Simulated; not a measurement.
Computed with DFT PBE, scalar-relativistic, plane waves, PAW. Settings: cutoff 420 eV, Γ-centred meshes spaced at most about 0.3 Å⁻¹, and about 0.25 Å⁻¹ or finer for metals (2π included), Gaussian smearing. No spin polarisation.

These are static total energies at zero pressure.

Question: Which of these relaxed structures of NbN is the lowest in energy?
A.

```cif
data_structure
_symmetry_space_group_name_H-M 'P6/mmm'
_symmetry_Int_Tables_number 191
_cell_length_a 5.4422
_cell_length_b 5.4422
_cell_length_c 2.8582
_cell_angle_alpha 90.000
_cell_angle_beta 90.000
_cell_angle_gamma 120.000
_cell_volume 73.31
loop_
_atom_site_label
_atom_site_type_symbol
_atom_site_symmetry_multiplicity
_atom_site_Wyckoff_symbol
_atom_site_fract_x
_atom_site_fract_y
_atom_site_fract_z
_atom_site_occupancy
Nb1 Nb 2 c 0.33333 0.66667 0.00000 1
Nb2 Nb 1 a 0.00000 0.00000 0.00000 1
N1 N 3 g 0.50000 0.00000 0.50000 1
```

B.

```cif
data_structure
_symmetry_space_group_name_H-M 'P6_3/mmc'
_symmetry_Int_Tables_number 194
_cell_length_a 2.9833
_cell_length_b 2.9833
_cell_length_c 5.5684
_cell_angle_alpha 90.000
_cell_angle_beta 90.000
_cell_angle_gamma 120.000
_cell_volume 42.92
loop_
_atom_site_label
_atom_site_type_symbol
_atom_site_symmetry_multiplicity
_atom_site_Wyckoff_symbol
_atom_site_fract_x
_atom_site_fract_y
_atom_site_fract_z
_atom_site_occupancy
Nb1 Nb 2 c 0.33333 0.66667 0.25000 1
N1 N 2 a 0.00000 0.00000 0.00000 1
```

C.

```cif
data_structure
_symmetry_space_group_name_H-M 'Fm-3m'
_symmetry_Int_Tables_number 225
_cell_length_a 4.4214
_cell_length_b 4.4214
_cell_length_c 4.4214
_cell_angle_alpha 90.000
_cell_angle_beta 90.000
_cell_angle_gamma 90.000
_cell_volume 86.43
loop_
_atom_site_label
_atom_site_type_symbol
_atom_site_symmetry_multiplicity
_atom_site_Wyckoff_symbol
_atom_site_fract_x
_atom_site_fract_y
_atom_site_fract_z
_atom_site_occupancy
Nb1 Nb 4 a 0.00000 0.00000 0.00000 1
N1 N 4 b 0.50000 0.00000 0.00000 1
```

D.

```cif
data_structure
_symmetry_space_group_name_H-M 'P-6m2'
_symmetry_Int_Tables_number 187
_cell_length_a 2.9612
_cell_length_b 2.9612
_cell_length_c 2.8823
_cell_angle_alpha 90.000
_cell_angle_beta 90.000
_cell_angle_gamma 120.000
_cell_volume 21.89
loop_
_atom_site_label
_atom_site_type_symbol
_atom_site_symmetry_multiplicity
_atom_site_Wyckoff_symbol
_atom_site_fract_x
_atom_site_fract_y
_atom_site_fract_z
_atom_site_occupancy
Nb1 Nb 1 f 0.66667 0.33333 0.50000 1
N1 N 1 c 0.33333 0.66667 0.00000 1
```

Answer: D. The next of these, B, lies 21 meV/atom higher. Forms: D tungsten carbide type, P-6m2; B anti-nickel arsenide type, P6_3/mmc; C rock salt type, Fm-3m; A P6/mmm. Counting N atoms around Nb (those within 1.25 times the shortest such distance or 1.15 times the sum of covalent radii; the shortest distance is added where it is long for a bond; a slash parts the counts of unlike sites): D has Nb 6; B has Nb 6; C has Nb 6; A has Nb 6/12 from 3.1 Å. Origin: A, invented; B, reached from a cell as deposited in COD; C, reached from a cell as deposited in COD, among other starts; D, reached from a Materials Project cell.

The k mesh leaves some 4 meV/atom of noise in the energy of each metallic cell. Cells relaxed within their symmetry can be saddle points. Some candidate types were left out of the draw beforehand, so a known form may be missing.
